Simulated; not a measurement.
A first try at a conversion between chain and input file of SnO, space group P4/nmm, using the program through its Python package.

Script `sno_convert.py`:
```python
"""Write the input file for SnO without running it."""

import dft as az


def main() -> None:
    system = (
        az.Lattice.from_parameters(3.7986, 3.7986, 4.8408, alpha=90.0, beta=90.0, gamma=90.0)
        .atom("Sn", [0.5, 0.0, 0.2369])
        .atom("Sn", [0.0, 0.5, 0.7631])
        .atom("O", [0.0, 0.0, 0.0])
        .atom("O", [0.5, 0.5, 0.0])
    )

    job = (
        system.calculation()
        .functional("PBEsol")
        .basis(10 * az.bohr)
        .kpoints(5, 5, 4)
        .occupations("fixed")
        .density_of_states(projected=True, energy_step=0.02)
    )
    text = job.to_yaml()
    print(text)
    print("sections:", sorted(job.input().to_dict()))


if __name__ == "__main__":
    main()
```

```console
$ python sno_convert.py
Traceback (most recent call last):
  File "sno_convert.py", line 29, in <module>
    main()
    ~~~~^^
  File "sno_convert.py", line 18, in main
    .basis(10 * az.bohr)
     ~~~~~^^^^^^^^^^^^^^
  ...
dft.errors.InputError: .basis: cutoff is an energy (a number in eV, or e.g. 30 * az.Ry), got a length: Length(angstrom=5.291772109029999)
$ echo $?
1
```
(Library frames cut from the traceback.)

What is wrong, and how is it mended?

The fault: the cutoff is given as a length, not an energy. The correction:

```diff
--- before
+++ after
@@ -17,3 +17,3 @@
         .functional("PBEsol")
-        .basis(10 * az.bohr)
+        .basis(420)
         .kpoints(5, 5, 4)
```

After the fix:

Output of `python sno_convert.py`:
```text
crystal:
  lattice:
    a: 3.7986
    b: 3.7986
    c: 4.8408
    alpha: 90.0
    beta: 90.0
    gamma: 90.0
  atoms:
    - { symbol: Sn, position: [0.5, 0.0, 0.2369] }
    - { symbol: Sn, position: [0.0, 0.5, 0.7631] }
    - { symbol: O, position: [0.0, 0.0, 0.0] }
    - { symbol: O, position: [0.5, 0.5, 0.0] }
basis:
  ecutwfc: 420.0
kpoints:
  mp_grid:
    grid: [5, 5, 4]
hamiltonian:
  xc: pbesol
scf:
  occupations:
    method: fixed
output:
  dos:
    de: 0.02
    projected: true

sections: ['basis', 'crystal', 'hamiltonian', 'kpoints', 'output', 'scf']
```

The input is only written out: it wasn't run, and its settings aren't tested. Fixed occupations are right only where the crystal has a gap.
